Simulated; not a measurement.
# ThNi2B2C (I4/mmm): zero-pressure volume and bulk modulus with r²SCAN + rVV10

An exercise on one series of results from a longer session: the logs are not shown, and one member is left open.

Computed with an electronic-structure code (DFT r²SCAN + rVV10, scalar-relativistic, plane waves, PAW, unless a step's input says otherwise).

13 further runs of the same task are left out: 13 set aside as unsound or not needed.

### Starting point

The structure is tetragonal, space group I4/mmm (No. 139). The conventional cell has a = 3.705 Å, b = 3.705 Å, c = 10.104 Å, α = 90.00°, β = 90.00°, γ = 90.00°. Around B (site symmetry 4mm) lie 1 C at 1.51 Å and 4 Ni at 2.11 Å. Around C (site symmetry 4/mmm) lie 2 B at 1.51 Å. Ni (site symmetry -4m2) has 4 B at 2.11 Å as nearest neighbours. Th (site symmetry 4/mmm) is surrounded by 4 C at 2.62 Å.

As a file:

```xyz
6
Lattice="-1.8527 1.8527 5.0519 1.8527 -1.8527 5.0519 1.8527 1.8527 -5.0519" Properties=species:S:1:pos:R:3 pbc="T T T"
B     0.0000    0.0000    1.5069
B     0.0000    0.0000    8.5969
C     0.0000    0.0000    0.0000
Ni    0.0000    1.8527    2.5260
Ni    1.8527    0.0000    2.5260
Th    0.0000    0.0000    5.0519
```

An earlier run at PBE left this cell at 11.560 Å³/atom and 0.01 GPa (10×10×10 mesh), metallic, no moment left.

Set-up of the first run:

The input, input.yaml:

```yaml
crystal:
  lattice:
    - [-1.8526775611, 1.8526775611, 5.0519258724]
    - [1.8526775611, -1.8526775611, 5.0519258724]
    - [1.8526775611, 1.8526775611, -5.0519258724]
  atoms:
    - { symbol: B, position: [0.1491431175, 0.1491431175, 0.0] }
    - { symbol: B, position: [0.8508568825, 0.8508568825, 0.0] }
    - { symbol: C, position: [0.0, 0.0, 0.0] }
    - { symbol: Ni, position: [0.75, 0.25, 0.5], spin: 0.05 }
    - { symbol: Ni, position: [0.25, 0.75, 0.5], spin: -0.05 }
    - { symbol: Th, position: [0.5, 0.5, 0.0] }
basis:
  ecutwfc: 500
  ecutrho_ratio: 4
kpoints:
  mp_grid: { grid: [10, 10, 10] }
hamiltonian:
  xc: r2scan
  dispersion: rvv10
scf:
  occupations: { method: gaussian, width: 0.05 }
output:
  forces: true
  stress: true
  eigenvalues: true
  populations: true
magnetization:
  spin_polarized: true
relax:
  f_tol: 0.02
  max_steps: 40
  cell: { stress_tol: 0.2, fix: [volume] }
checkpoint:
  read: start.run
  write: ck
  compress: false
  write_wavefunctions: false
  write_every: 100000
```

start.run holds the state of a PBE run on this cell.

Command:

```sh
> dft run input.yaml --threads 8 --pin off --max-ram 12288MiB --backend cpu --events-out ev --progress --plain --runs-dir out
```

Steps of the session up to this table: At the given cell; Stepping to 11.297 Å³/atom; Stepping to 11.358 Å³/atom; Volume × 0.98 of the new zero; Volume × 1.02 of the new zero; Volume × 1.04 of the new zero; Volume × 1.06 of the new zero.

One table of the session follows, with a row left open; its other results are not shown here.

It belongs to the step «Energy and pressure against volume». 

```
volume (Å³/atom)  energy (meV/atom)  pressure (GPa)
          11.131               2.94            4.29
          11.358               0.00            0.00
          11.585               2.80           -3.83
          11.812                  ?               ?
          12.040              23.12          -10.34
```

Estimate the missing values for volume (Å³/atom) = 11.812.

Worked estimate for «energy (meV/atom)». A straight line through the neighbours (11.585, 2.80) and (12.040, 23.12) gives 2.80 + (23.12 − 2.80) × (11.812 − 11.585) / (12.040 − 11.585) = 12.94; a parabola fitted to 3 rows on both sides gives 10.48.

As computed: energy (meV/atom): 10.68; pressure (GPa): -7.26. In «energy (meV/atom)» the line misses by +2.26 and the parabola by -0.20.

Caveats from the session: Warnings in the runs' records: seeded moment not kept.

Timing: 8 of the runs behind this (inputs of 6 atoms) took 41 s to 2.3 min of wall time each (median 1.8 min), on 8 threads of Arm Neoverse V1. Of these: PBE fixed-volume relaxation, 41 s. The hosts were shared with other jobs. The program was a development build.
